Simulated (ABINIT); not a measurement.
# HgTe (Coloradoite) (F-43m) in ABINIT: further runs

The runs below take HgTe (Coloradoite) through equation of state, with PBE, LDA-VWN.

All numbers are computed with ABINIT 10.8.3 (patched build); they aren't measurements. Logs are shortened: lines on timing, memory, paths and dates and some standing lists are left out, and cuts for length are marked. The log counts tension as positive stress, the text compression.

**The experiment to reproduce.**

From a printed reference work, monograph, for a bulk crystal of HgTe: bulk modulus 43 GPa.

The runs below are set against these values where they give the same quantity.

**1. The crystal as given**

Symmetry: F-43m, No. 216, cubic system. Conventional cell: a = 6.429 Å, b = 6.429 Å, c = 6.429 Å, α = 90.00°, β = 90.00°, γ = 90.00°. Around Hg (site symmetry -43m) lie 4 Te at 2.78 Å. Te (site symmetry -43m) is surrounded by 4 Hg at 2.78 Å.

**2. Equation of state, PBE**

run.abi

```
# Datasets: one volume each
ndtset 7
getwfk -1
scalecart1 3*0.9795861087
scalecart2 3*0.9864848297
scalecart3 3*0.9932883884
scalecart4 3*1.0000000000
scalecart5 3*1.0066227096
scalecart6 3*1.0131594038
scalecart7 3*1.0196128224

# Pseudopotentials
pp_dirpath "./"
pseudos "Hg.GGA_PBE-JTH.xml, Te.GGA_PBE-JTH.xml"

# Structure
acell 8.5906751133 8.5906751133 8.5906751133
rprim
     0.0000000000     0.7071067812     0.7071067812
     0.7071067812     0.0000000000     0.7071067812
     0.7071067812     0.7071067812     0.0000000000
ntypat 2
znucl 80 52
natom 2
typat 1 2
xred
     0.0000000000     0.0000000000     0.0000000000
     0.7500000000     0.7500000000     0.7500000000

# Plane-wave basis
ecut 20.0
pawecutdg 40.0

# k points
kptopt 1
ngkpt 7 7 7
nshiftk 1
shiftk 0.0 0.0 0.0

# Exchange and correlation
ixc 11

# Bands and occupations
nband 13
occopt 3
tsmear 0.05 eV

# SCF cycle
nstep 100
tolvrs 1.0e-9

# Output
iomode 3
prtwf 1
prtden 0
prteig 0
prtebands 0
enunit 1
```

Potentials or basis: JTH PAW PBE v2.0.

Started as:

```
$ abinit run.abi > log 2>&1
```

run.abo:

```text
.Version 10.8.3 of ABINIT
 DATASET    1 : space group F-4 3 m (#216); Bravais cF (face-center cubic)
================================================================================
 Values of the parameters that define the memory need for DATASET  1.
     intxc =       0    ionmov =       0      iscf =      17    lmnmax =      18
     lnmax =       6     mgfft =      36  mpssoang =       3    mqgrid =    3001
     natom =       2  nloc_mem =       2    nspden =       1   nspinor =       1
    nsppol =       1      nsym =      24    n1xccc =       1    ntypat =       2
    occopt =       3   xclevel =       2
       mpw =        1823          nfft =       46656          nkpt =          20
 PAW method is used; the additional fine FFT grid is defined by:
   mgfftf=        48    nfftf =    110592
================================================================================
================================================================================
[... 71 lines left out ...]
 DATASET    7 : space group F-4 3 m (#216); Bravais cF (face-center cubic)
================================================================================
 Values of the parameters that define the memory need for DATASET  7.
     intxc =       0    ionmov =       0      iscf =      17    lmnmax =      18
     lnmax =       6     mgfft =      36  mpssoang =       3    mqgrid =    3001
     natom =       2  nloc_mem =       2    nspden =       1   nspinor =       1
    nsppol =       1      nsym =      24    n1xccc =       1    ntypat =       2
    occopt =       3   xclevel =       2
       mpw =        2048          nfft =       46656          nkpt =          20
 PAW method is used; the additional fine FFT grid is defined by:
   mgfftf=        50    nfftf =    125000
================================================================================
================================================================================

--------------------------------------------------------------------------------
------------- Echo of variables that govern the present computation ------------
--------------------------------------------------------------------------------
 -outvars: echo values of preprocessed input variables --------
            acell      8.5906751133E+00  8.5906751133E+00  8.5906751133E+00 Bohr
              amu      2.00590000E+02  1.27600000E+02
             ecut      2.00000000E+01 Hartree
           enunit           1
           getwfk          -1
              ixc          11
           jdtset        1    2    3    4    5    6    7
         kptrlatt        7    0    0      0    7    0      0    0    7
          kptrlen1     5.89071420E+01
          kptrlen2     5.93219947E+01
          kptrlen3     5.97311249E+01
          kptrlen4     6.01347258E+01
          kptrlen5     6.05329806E+01
          kptrlen6     6.09260629E+01
          kptrlen7     6.13141375E+01
            natom           2
            nband          13
           ndtset           7
            ngfft          36      36      36
[... 74 lines left out ...]

================================================================================

 chkinp: Checking input parameters for consistency, jdtset=   1.

 chkinp: Checking input parameters for consistency, jdtset=   2.
[... 40 lines left out ...]
 getcut: wavevector=  0.0000  0.0000  0.0000  ngfft=  48  48  48
         ecut(hartree)=     40.000   => boxcut(ratio)=   2.00344

--- Pseudopotential description ------------------------------------------------
- pspini: atom type   1  psp file is ./Hg.GGA_PBE-JTH.xml
 Pseudopotential format is: paw10
 basis_size (lnmax)=  6 (lmn_size= 18), orbitals=   0   0   1   1   2   2
 Spheres core radius: rc_sph= 2.40020299
 Shapefunction is SIN type: shapef(r)=[sin(pi*r/rshp)/(pi*r/rshp)]**2
 Radius for shape functions =  2.25617906
 Compensation charge density is not taken into account in XC energy/potential

- pspini: atom type   2  psp file is ./Te.GGA_PBE-JTH.xml
 Pseudopotential format is: paw10
 basis_size (lnmax)=  4 (lmn_size=  8), orbitals=   0   0   1   1
 Spheres core radius: rc_sph= 2.31107438
 Shapefunction is SIN type: shapef(r)=[sin(pi*r/rshp)/(pi*r/rshp)]**2
 Radius for shape functions =  2.10488624
 Compensation charge density is not taken into account in XC energy/potential

   2.75286751E+03                                ecore*ucvol(ha*bohr**3)
--------------------------------------------------------------------------------

[... 1263 lines left out ...]
-Cartesian components of stress tensor (GPa)         [Pressure=  1.8142E+00 GPa]
- sigma(1 1)= -1.81424916E+00  sigma(3 2)=  0.00000000E+00
- sigma(2 2)= -1.81424916E+00  sigma(3 1)=  0.00000000E+00
- sigma(3 3)= -1.81424916E+00  sigma(2 1)=  0.00000000E+00

== END DATASET(S) ==============================================================
================================================================================

 -outvars: echo values of variables after computation  --------
            acell      8.5906751133E+00  8.5906751133E+00  8.5906751133E+00 Bohr
           etotal1    -5.0543398681E+01
           etotal2    -5.0545899248E+01
           etotal3    -5.0547954186E+01
           etotal4    -5.0549611099E+01
           etotal5    -5.0550913843E+01
           etotal6    -5.0551898353E+01
           etotal7    -5.0552599028E+01
            fcart1    -8.8380053382E-32 -8.8380053382E-32  2.6514016015E-31
                       8.8380053382E-32  8.8380053382E-32 -2.6514016015E-31
            fcart2    -1.7552398166E-31  7.8985791748E-31 -1.7552398166E-31
                       1.7552398166E-31 -7.8985791748E-31  1.7552398166E-31
            fcart3    -1.7432172487E-31 -1.7432172487E-31  5.2296517461E-31
                       1.7432172487E-31  1.7432172487E-31 -5.2296517461E-31
            fcart4     1.7315174516E-31  8.6575872579E-31 -1.2120622161E-30
                      -1.7315174516E-31 -8.6575872579E-31  1.2120622161E-30
            fcart5    -5.1603766786E-31 -1.7201255595E-31  8.6006277976E-31
                       5.1603766786E-31  1.7201255595E-31 -8.6006277976E-31
[... 38 lines left out ...]
                       0.0000000000E+00  0.0000000000E+00  0.0000000000E+00
           xangst1     0.0000000000E+00  0.0000000000E+00  0.0000000000E+00
                       4.7233193165E+00  4.7233193165E+00  4.7233193165E+00
           xangst2     0.0000000000E+00  0.0000000000E+00  0.0000000000E+00
                       4.7565832245E+00  4.7565832245E+00  4.7565832245E+00
           xangst3     0.0000000000E+00  0.0000000000E+00  0.0000000000E+00
                       4.7893882836E+00  4.7893882836E+00  4.7893882836E+00
           xangst4     0.0000000000E+00  0.0000000000E+00  0.0000000000E+00
                       4.8217499968E+00  4.8217499968E+00  4.8217499968E+00
           xangst5     0.0000000000E+00  0.0000000000E+00  0.0000000000E+00
                       4.8536830468E+00  4.8536830468E+00  4.8536830468E+00
           xangst6     0.0000000000E+00  0.0000000000E+00  0.0000000000E+00
                       4.8852013520E+00  4.8852013520E+00  4.8852013520E+00
           xangst7     0.0000000000E+00  0.0000000000E+00  0.0000000000E+00
                       4.9163181231E+00  4.9163181231E+00  4.9163181231E+00
             xred      0.0000000000E+00  0.0000000000E+00  0.0000000000E+00
                       7.5000000000E-01  7.5000000000E-01  7.5000000000E-01
 Calculation completed.
```

Wall time 2.8 min (1 thread of Arm Neoverse V1, shared host); peak memory 0.16 GiB.

Results:

- Equilibrium volume: 36.92 Å³/atom (rough: see the caveat)
- Bulk modulus: 35 GPa (rough)

Energy against volume, from the lowest point:
```csv
volume (Å³/atom),energy (meV/atom)
31.223,125.18
31.887,91.16
32.551,63.20
33.215,40.65
33.880,22.93
34.544,9.53
35.208,0.00
```

Caveat: pressures at fixed basis lie under the slope of the energies; the minimum lies near or beyond the end of the volumes run. Spin-orbit coupling is left out, which matters for the levels of Hg, Te.

**3. Equation of state, LDA-VWN**

Changes to run.abi since step 2:

```diff
@@ -13,10 +13,10 @@
 pp_dirpath "./"
-pseudos "Hg.GGA_PBE-JTH.xml, Te.GGA_PBE-JTH.xml"
+pseudos "Hg.LDA_PW-JTH.xml, Te.LDA_PW-JTH.xml"
 
 # Structure
-acell 8.5906751133 8.5906751133 8.5906751133
+acell 3*1.0 Angstrom
 rprim
-     0.0000000000     0.7071067812     0.7071067812
-     0.7071067812     0.0000000000     0.7071067812
-     0.7071067812     0.7071067812     0.0000000000
+     0.0000000000     3.2145000000     3.2145000000
+     3.2145000000     0.0000000000     3.2145000000
+     3.2145000000     3.2145000000     0.0000000000
 ntypat 2
@@ -30,3 +30,3 @@
 # Plane-wave basis
-ecut 20.0
+ecut 544.227725 eV
 pawecutdg 40.0
@@ -40,3 +40,3 @@
 # Exchange and correlation
-ixc 11
+ixc -1007
 
@@ -57,2 +57,2 @@
 prtebands 0
-enunit 1
+enunit 2
```

Potentials or basis: JTH PAW LDA v2.0.

Started as:

```
$ abinit run.abi > log 2>&1
```

It took 2.8 min on 1 thread of Arm Neoverse V1, shared host; peak memory 0.15 GiB.

The run converged. Its results:

```
Equilibrium volume                      : 33.49 Å³/atom
Bulk modulus                            : 48 GPa
Pressure derivative of the bulk modulus : 5.2
```

Energy against volume, from the lowest point:
| volume (Å³/atom) | energy (meV/atom) |
| --- | --- |
| 31.223 | 26.18 |
| 31.887 | 12.35 |
| 32.551 | 3.83 |
| 33.215 | 0.00 |
| 33.880 | 0.31 |
| 34.544 | 4.30 |
| 35.208 | 11.54 |

Caveat: pressures at fixed basis lie under the slope of the energies. The run has no spin-orbit coupling, so splittings on Hg, Te are missing.

**4. Comparison with measurements**

Step 3. Against the measured bulk modulus of HgTe, 43 GPa (a printed reference work, monograph), the calculated 48 GPa is off by +11.4 %. The fit is for a static lattice scaled at fixed shape and fixed fractional positions.
